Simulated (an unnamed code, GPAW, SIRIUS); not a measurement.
**MnAu: 3 runs at one level of theory**

```xyz
2
Lattice="3.1887 0.0000 0.0000 0.0000 3.1887 0.0000 0.0000 0.0000 3.3099" Properties=species:S:1:pos:R:3 pbc="T T T"
Au    0.0000    0.0000    0.0000
Mn    1.5944    1.5944    1.6549
```

The cell comes from a database or a generator and needn't be the stable form of this composition.

Alike in all runs: task single point; functional PBEsol; k mesh 8 × 8 × 8; occupations fermi-dirac, width 0.05 eV; collinear spin, ferromagnetic start; no spin-orbit coupling. Pressure is positive in compression and, in plane waves, holds the error of the finite cutoff.

```csv
program and potentials,plane-wave cutoff (eV),notes,band gap (eV),pressure (GPa),net moment per atom (μB)
"SIRIUS, PseudoDojo 0.4.1 PBEsol standard (scalar relativistic)",1307,17 valence electrons an atom on average,?,?,?
"unnamed code, all-electron LAPW, scalar-relativistic",-,-,no gap,-7.80,2.06
"GPAW, PAW data sets generated for this functional",600,13 valence electrons an atom on average; this data set often lies off other programs,no gap,-7.01,2.04
```

Estimate from the other rows what the run with SIRIUS, PseudoDojo 0.4.1 PBEsol standard (scalar relativistic) gave.

No band gap; pressure -7.45 GPa; net moment per atom 2.08 μB. The other rows, which needn't bracket it: pressure -7.80 to -7.01; net moment per atom 2.04 to 2.06.

Wall-clock times with 2 atoms in the input: PBEsol single point in the unnamed code, 28 s on 2 threads of Arm Neoverse V2. The hosts were shared with other jobs. The unnamed code was a development build.
